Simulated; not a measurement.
A 14-atom cell of Mg2SnO4 (Imma) from a materials database at its r2SCAN geometry, run in a plane-wave code at 4 levels of theory. Calculated for a static, non-magnetic cell.

The PBE+SOC input:
```yaml
crystal:
  lattice:
    - [-3.0226144167, 3.1079055332, 4.2986179198]
    - [3.0226144167, -3.1079055332, 4.2986179198]
    - [3.0226144167, 3.1079055332, -4.2986179198]
  atoms:
    - { symbol: Mg, position: [0.1128854704, 0.8628854704, 0.25] }
    - { symbol: Mg, position: [0.8871145296, 0.1371145296, 0.75] }
    - { symbol: Mg, position: [0.5, 0.0, 0.0] }
    - { symbol: Mg, position: [0.5, 0.5, 0.5] }
    - { symbol: Sn, position: [0.0, 0.5, 0.5] }
    - { symbol: Sn, position: [0.5, 0.5, 0.0] }
    - { symbol: O, position: [0.7462737779, 0.26284942, 0.0165756421] }
    - { symbol: O, position: [0.7462895364, 0.2643334346, 0.4819561018] }
    - { symbol: O, position: [0.7462737779, 0.7296981358, 0.4834243579] }
    - { symbol: O, position: [0.2823773328, 0.2643334346, 0.0180438982] }
    - { symbol: O, position: [0.7176226672, 0.7356665654, 0.9819561018] }
    - { symbol: O, position: [0.2537104636, 0.7356665654, 0.5180438982] }
    - { symbol: O, position: [0.2537262221, 0.2703018642, 0.5165756421] }
    - { symbol: O, position: [0.2537262221, 0.73715058, 0.9834243579] }
kpoints:
  mp_grid: { grid: [6, 6, 6] }
  band_path:
    path:
      - [0.0, 0.0, 0.0]
      - [0.5, 0.5, -0.5]
      - [0.3736083525, 0.6263916475, -0.3736083525]
      - [-0.3736083525, 0.3736083525, 0.3736083525]
      - [0.3806826517, -0.3806826517, 0.3806826517]
      - [0.6193173483, 0.3806826517, -0.3806826517]
      - [0.0, 0.5, 0.0]
      - [0.25, 0.25, 0.25]
      - [0.5, 0.0, 0.0]
    npoints: 1
hamiltonian:
  xc: pbe
scf:
  occupations: { method: fixed }
  n_extra_bands: 14
magnetization:
  noncollinear: true
  spin_orbit: true
output:
  forces: true
  stress: true
  eigenvalues: true
```

Main results, then, where recorded, the levels near the gap in eV from the Fermi energy (columns number the bands from 0), one row a point of the path (Γ, X, F₂, Σ₀, Y₀, U₀, R, W, S):
```
Crystal: 14 atoms, lattice volume = 161.525 Å³
Symmetry: 8 space group operations + 8 with time reversal
Magnetic group: BNS 74.555 (UNI 653)
```
```
Basis set: ecut = 420 eV, 3163 PW (Γ)
Bands: 130, of which v1, the nominal top of the filled ones, is band 116 counted from 1 (115 counted from 0)
k-points: 46 of 216
Free energy (F): -24299.212344 eV
Fermi energy:    7.261115 eV
--- Forces (eV/Å), atoms counted from 1 ---
  atom   1  Mg      0.00000      0.00000    -0.03555
  atom   2  Mg      0.00000      0.00000      0.03555
  atom   3  Mg      0.00000      0.00000      0.00000
  atom   4  Mg      0.00000      0.00000      0.00000
  atom   5  Sn      0.00000      0.00000      0.00000
  atom   6  Sn      0.00000      0.00000      0.00000
  atom   7  O     -0.34972      0.00000      0.01521
  atom   8  O       0.00000      0.01995    -0.29119
  atom   9  O       0.34972      0.00000      0.01521
  atom  10  O       0.00000    -0.01995    -0.29119
  atom  11  O       0.00000      0.01995      0.29119
  atom  12  O       0.00000    -0.01995      0.29119
  atom  13  O     -0.34972      0.00000    -0.01521
  atom  14  O       0.34972      0.00000    -0.01521
--- Stress (GPa, compression-positive) ---
        5.466550       0.000000       0.000000
        0.000000       5.954417       0.000000
        0.000000       0.000000       5.852765
  P = ⅓ Tr σ = 5.7579 GPa (57.579 kbar)
```

PBE+SOC gives a direct gap of 2.85 eV at Γ.

**Question.** In the first input these blocks are replaced (the band path and keys that only write files left aside):
```yaml
hamiltonian:
  xc: r2scan
scf:
  occupations: { method: fixed }
  n_extra_bands: 7
```
(magnetization left out)
What comes out?

**Answer.**
```
Basis set: ecut = 500 eV, 4083 PW (Γ)
Bands: 65, of which v1, the nominal top of the filled ones, is band 58 counted from 1 (57 counted from 0)
k-points: 46 of 216
Free energy (F): -24345.782953 eV
Fermi energy:    6.827937 eV
--- Forces (eV/Å), atoms counted from 1 ---
  atom   1  Mg      0.00000      0.00000      0.00192
  atom   2  Mg      0.00000      0.00000    -0.00192
  atom   3  Mg      0.00000      0.00000      0.00000
  atom   4  Mg      0.00000      0.00000      0.00000
  atom   5  Sn      0.00000      0.00000      0.00000
  atom   6  Sn      0.00000      0.00000      0.00000
  atom   7  O       0.00042      0.00000      0.00064
  atom   8  O       0.00000    -0.00038    -0.00050
  atom   9  O     -0.00042      0.00000      0.00064
  atom  10  O       0.00000      0.00038    -0.00050
  atom  11  O       0.00000    -0.00038      0.00050
  atom  12  O       0.00000      0.00038      0.00050
  atom  13  O       0.00042      0.00000    -0.00064
  atom  14  O     -0.00042      0.00000    -0.00064
--- Stress (GPa, compression-positive) ---
        0.019873       0.000000       0.000000
        0.000000       0.021347       0.000000
        0.000000       0.000000       0.002710
  P = ⅓ Tr σ = 0.0146 GPa (0.146 kbar)
```
```tsv
band_54	band_55	band_56	band_57	band_58	band_59	band_60
-0.372	-0.087	-0.056	-0.007	3.463	5.901	7.469
-0.551	-0.479	-0.081	-0.030	5.950	7.419	7.990
-0.511	-0.411	-0.293	-0.205	5.962	7.366	7.594
-0.511	-0.411	-0.293	-0.205	5.962	7.366	7.594
-0.647	-0.592	-0.065	-0.018	6.199	6.943	8.153
-0.647	-0.592	-0.065	-0.018	6.199	6.943	8.153
-0.492	-0.417	-0.282	-0.270	5.452	6.730	7.093
-0.604	-0.604	-0.440	-0.440	6.538	6.538	8.152
-0.393	-0.267	-0.043	0.000	5.962	6.139	8.000
```
r2SCAN gives an indirect gap of 3.46 eV, from S to Γ; the least direct gap is 3.47 eV at Γ. Least and direct gap differ so little that the kind isn't settled. The mean stress is close to zero (0.01 GPa).

**Question.** Another run on the same cell gave
```
Basis set: ecut = 420 eV, 3163 PW (Γ)
Bands: 65, of which v1, the nominal top of the filled ones, is band 58 counted from 1 (57 counted from 0)
k-points: 18 of 64
hybrid outer 1: dexx = +4.209e-2 eV, tail = 2.71e-4 eV
hybrid outer 2: dexx = +2.553e-6 eV, tail = 9.29e-8 eV, Δε = 2.81e-3 eV, ΔF = 1.16e-2 eV/Å
hybrid outer 3: dexx = +1.762e-9 eV, tail = 9.12e-10 eV, Δε = 5.08e-5 eV, ΔF = 7.39e-5 eV/Å
Free energy (F): -24303.081951 eV
Fermi energy:    6.010588 eV
--- Forces (eV/Å), atoms counted from 1 ---
  atom   1  Mg      0.00000      0.00000    -0.00532
  atom   2  Mg      0.00000      0.00000      0.00532
  atom   3  Mg      0.00000      0.00000      0.00000
  atom   4  Mg      0.00000      0.00000      0.00000
  atom   5  Sn      0.00000      0.00000      0.00000
  atom   6  Sn      0.00000      0.00000      0.00000
  atom   7  O       0.15603      0.00000      0.01771
  atom   8  O       0.00000      0.01970      0.14517
  atom   9  O     -0.15603      0.00000      0.01771
  atom  10  O       0.00000    -0.01970      0.14517
  atom  11  O       0.00000      0.01970    -0.14517
  atom  12  O       0.00000    -0.01970    -0.14517
  atom  13  O       0.15603      0.00000    -0.01771
  atom  14  O     -0.15603      0.00000    -0.01771
--- Stress (GPa, compression-positive) ---
       -0.628509       0.000000       0.000000
        0.000000      -0.851813       0.000000
        0.000000       0.000000      -0.931527
  P = ⅓ Tr σ = -0.8039 GPa (-8.039 kbar)
```
```tsv
band_54	band_55	band_56	band_57	band_58	band_59	band_60
-0.355	-0.079	-0.051	0.000	4.478	7.016	8.445
-0.591	-0.513	-0.124	-0.081	7.118	8.675	9.046
-0.543	-0.414	-0.338	-0.263	7.136	8.617	8.642
-0.543	-0.414	-0.338	-0.263	7.136	8.617	8.642
-0.689	-0.621	-0.106	-0.065	7.385	8.136	9.233
-0.689	-0.621	-0.106	-0.065	7.385	8.136	9.233
-0.488	-0.439	-0.269	-0.237	6.577	7.740	8.311
-0.629	-0.629	-0.377	-0.377	7.736	7.736	9.230
-0.372	-0.209	-0.082	-0.039	7.091	7.265	9.103
```
Which level of theory and mesh gave it?

**Answer.** It is HSE06, judged by the exchange loop and the size of the gap (a near hybrid could fit too), on 4×4×4; the blocks that differ from the first input, but for the band path:
```yaml
kpoints:
  mp_grid: { grid: [4, 4, 4] }
hamiltonian:
  xc: hse06
scf:
  occupations: { method: fixed }
  n_extra_bands: 7
```
(magnetization left out)
HSE06 gives a direct gap of 4.48 eV at Γ. The mean pressure at these positions is -0.8 GPa, compression counted positive. The stress of a hybrid is loosely converged here.

**Question.** In the first input these blocks are replaced (the band path and keys that only write files left aside):
```yaml
kpoints:
  mp_grid: { grid: [4, 4, 4] }
hamiltonian:
  xc: pbe0
scf:
  occupations: { method: fixed }
  n_extra_bands: 7
```
(magnetization left out)
What comes out?

**Answer.**
```
Basis set: ecut = 420 eV, 3163 PW (Γ)
Bands: 65, of which v1, the nominal top of the filled ones, is band 58 counted from 1 (57 counted from 0)
k-points: 18 of 64
Exchange kernel: α = 0.2500, full range, Wigner–Seitz truncation, v(0) = 16450.3661 eV·Å³, q-mesh 4×4×4
hybrid outer 1: dexx = +5.432e-2 eV, tail = 3.37e-4 eV
hybrid outer 2: dexx = +3.899e-6 eV, tail = 1.15e-7 eV, Δε = 3.25e-3 eV, ΔF = 1.03e-2 eV/Å
hybrid outer 3: dexx = +1.893e-9 eV, tail = 7.29e-10 eV, Δε = 5.38e-5 eV, ΔF = 2.72e-5 eV/Å
Free energy (F): -24302.953492 eV
Fermi energy:    5.612921 eV
--- Forces (eV/Å), atoms counted from 1 ---
  atom   1  Mg      0.00000      0.00000    -0.00368
  atom   2  Mg      0.00000      0.00000      0.00368
  atom   3  Mg      0.00000      0.00000      0.00000
  atom   4  Mg      0.00000      0.00000      0.00000
  atom   5  Sn      0.00000      0.00000      0.00000
  atom   6  Sn      0.00000      0.00000      0.00000
  atom   7  O       0.16211      0.00000      0.01684
  atom   8  O       0.00000      0.01898      0.14779
  atom   9  O     -0.16211      0.00000      0.01684
  atom  10  O       0.00000    -0.01898      0.14779
  atom  11  O       0.00000      0.01898    -0.14779
  atom  12  O       0.00000    -0.01898    -0.14779
  atom  13  O       0.16211      0.00000    -0.01684
  atom  14  O     -0.16211      0.00000    -0.01684
--- Stress (GPa, compression-positive) ---
       -0.660339       0.000000       0.000000
        0.000000      -0.849594       0.000000
        0.000000       0.000000      -0.932004
  P = ⅓ Tr σ = -0.8140 GPa (-8.140 kbar)
```
```tsv
band_54	band_55	band_56	band_57	band_58	band_59	band_60
-0.356	-0.079	-0.057	0.000	5.199	7.769	9.194
-0.599	-0.520	-0.132	-0.087	7.889	9.459	9.802
-0.550	-0.417	-0.348	-0.270	7.907	9.396	9.400
-0.550	-0.417	-0.348	-0.270	7.907	9.396	9.400
-0.697	-0.630	-0.113	-0.070	8.158	8.911	9.992
-0.697	-0.630	-0.113	-0.070	8.158	8.911	9.992
-0.490	-0.443	-0.272	-0.240	7.338	8.487	9.089
-0.635	-0.635	-0.381	-0.381	8.512	8.512	9.986
-0.373	-0.210	-0.087	-0.043	7.853	8.031	9.861
```
With PBE0 the gap is 5.20 eV and direct, at Γ. With the atoms held, the mean pressure is -0.8 GPa (compression positive). The stress of a hybrid is loosely converged here.

The hybrids run on coarser meshes, which limits their stresses and small splittings of levels.

Totals of different functionals, or with and without spin-orbit coupling, can't be compared.

Only the levels marked +SOC include spin-orbit coupling.

The meshes of the hybrids are coarse, so their gaps aren't converged to the digits shown.

Timing: 7 timed runs behind this (inputs of 14 atoms) took 12 s to 1.8 min of wall time each (median 25 s), on one NVIDIA H100 GPU, with 2 threads of AMD EPYC 7R13 (Zen 3). Among them: PBE band structure, 12 s; r2SCAN single point, 14 s; PBE relaxation, 25 s; r2SCAN relaxation, 33 s; HSE06 single point, 1.8 min; PBE0 single point, 1.8 min. Each time covers all that its run computed. The hosts were shared with other jobs. The program was a development build.
